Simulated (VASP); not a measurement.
The system is YC2.

```xyz
3
Lattice="-1.8385 1.8385 3.0941 1.8385 -1.8385 3.0941 1.8385 1.8385 -3.0941" Properties=species:S:1:pos:R:3 pbc="T T T"
Y     0.0000    0.0000    0.0000
C     0.0000    0.0000    3.7432
C     0.0000    0.0000    2.4450
```

- Program: VASP 6.6.1
- Task: single point
- Functional: PBE
- Potentials or basis: VASP PAW PBE potentials, release 64 (Y_sv, C)
- Cutoff: 520 eV
- k mesh: 10 × 10 × 10
- Occupations: fermi-dirac, width 0.05 eV
- Spin: no spin polarisation

On this cell: pressure 0.4 GPa; largest force 0.200 eV/Å; band gap on the k mesh none (metal or under the smearing width).

The same run follows on a disturbed copy (atoms moved at random, drawn with an rms of 0.05 Å):

```
CELL_PARAMETERS angstrom
-1.83855 1.83855 3.09410
1.83855 -1.83855 3.09410
1.83855 1.83855 -3.09410
ATOMIC_POSITIONS crystal
Y 0.00290 0.98726 0.99608
C 0.61059 0.60825 0.99871
C 0.38413 0.38665 0.99504
```

**Question.** What changes?

**Answer.** The energy (extrapolated to zero smearing) moves by +48.3 meV/atom; pressure -4.5 GPa; largest force 3.556 eV/Å; band gap on the k mesh none (metal or under the smearing width).

Forces in eV/Å, atoms in the order of the input:
```
Y    0.198 -0.179  0.141
C   -0.084 -0.015 -3.555
C   -0.114  0.194  3.414
```

Stress tensor (GPa, compression positive):
```
 -0.04  -0.11   0.00
 -0.11  -0.04  -0.10
  0.00  -0.10 -13.35
```

Run times: of two timed runs behind this (PBE single point; inputs of 3 atoms), the shorter took 80 s of wall time and the longer 7.5 min, on one MPI rank of Intel Xeon Platinum 8488C (Sapphire Rapids). Launch command: `mpirun -np 1 vasp_std > vasp.out`. The hosts were shared with other jobs, which can slow a run.
